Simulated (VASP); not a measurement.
The system is ZnPt.

```
Zn Pt
1.0
     2.86400    0.00000    0.00000
     0.00000    2.86400    0.00000
     0.00000    0.00000    3.51000
Zn Pt
1 1
Cartesian
  1.4320 1.4320 1.7550
  0.0000 0.0000 0.0000
```

```yaml
Program: VASP 6.6.1
Task: relaxation of cell and atoms
Functional: PBE
Dispersion: D3(BJ)
Potentials_or_basis: VASP PAW PBE potentials, release 64 (Zn, Pt)
Cutoff: 600 eV
k_mesh: 14 × 14 × 10
Occupations: methfessel-paxton, width 0.1 eV
Spin: no spin polarisation
```

At the start: pressure -4.2 GPa; volume 14.40 Å³/atom.

Q: How do energy, volume and symmetry change on relaxing?

A: Over 3 steps the energy falls by 4.1 meV/atom and the volume is 14.09 Å³/atom (-2.1 %); space group P4/mmm (No. 123, to 0.05 Å).

The path:
| step | energy change (eV) | largest force (eV/Å) | pressure (GPa) | volume (Å³) |
| --- | --- | --- | --- | --- |
| 1 | 0.0000 | 0.0000 | -4.22 | 28.79 |
| 2 | 0.0119 | 0.0000 | 7.14 | 27.24 |
| 3 | -0.0082 | 0.0000 | 0.02 | 28.18 |

Final structure:
```yaml
crystal:
  lattice:
    - [2.84318, 0.00000, 0.00000]
    - [0.00000, 2.84318, 0.00000]
    - [0.00000, 0.00000, 3.48557]
  atoms:
    - { symbol: Zn, position: [0.50000, 0.50000, 0.50000] }
    - { symbol: Pt, position: [0.00000, 0.00000, 0.00000] }
```

Caveat: pairwise dispersion overbinds metals, which lowers pressure and volume.

Timing: the PBE+D3(BJ) cell relaxation behind this (2 atoms in its input) took 57 s on one MPI rank of Intel Xeon 6975P-C (Granite Rapids). Command: `mpirun -np 1 vasp_std > vasp.out`. The host was shared with other jobs.
